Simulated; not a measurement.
The calculation used DFT PBE, scalar-relativistic, plane waves, PAW. All cells share a 420 eV cutoff and Γ-centred k meshes spaced at most 0.3 Å⁻¹ (0.19 for metals, 2π included).

All energies are static (0 K, no zero-point motion). The comparison covers the computed candidates alone. The k mesh leaves about 4 meV/atom of noise in metals. Spin–orbit coupling is left out. No run is spin-polarised.

Question: Order these relaxed structures of ZnSb by energy, lowest first, with the energy over the lowest of them.
A.

```
Zn Sb
1.0
    -1.58697    2.52352    2.79481
     1.58697   -2.52352    2.79481
     1.58697    2.52352   -2.79481
Zn Sb
1 1
Direct
  0.50000 0.00000 0.50000
  0.00000 0.50000 0.50000
```

B.

```
Zn Sb
1.0
     6.28301    0.00000    0.00000
     0.00000    7.81616    0.00000
     0.00000    0.00000    8.21634
Zn Sb
8 8
Direct
  0.45924 0.10660 0.87302
  0.04076 0.89340 0.37302
  0.95924 0.39340 0.12698
  0.54076 0.60660 0.62698
  0.54076 0.89340 0.12698
  0.95924 0.10660 0.62698
  0.04076 0.60660 0.87302
  0.45924 0.39340 0.37302
  0.14151 0.08286 0.10950
  0.35849 0.91714 0.60950
  0.64151 0.41713 0.89050
  0.85849 0.58286 0.39050
  0.85849 0.91714 0.89050
  0.64151 0.08286 0.39050
  0.35849 0.58286 0.10950
  0.14151 0.41713 0.60950
```

Answer: B (0 meV/atom), A (130 meV/atom).

Time and hardware: 4 of the runs behind this (PBE cell relaxation; inputs of 2 to 16 atoms) took 14 s to 25 min of wall time each, on 1 to 2 threads of various Arm Neoverse and Intel Xeon processors (where recorded). Some hosts were shared, so the times are rough. The program was a development build.
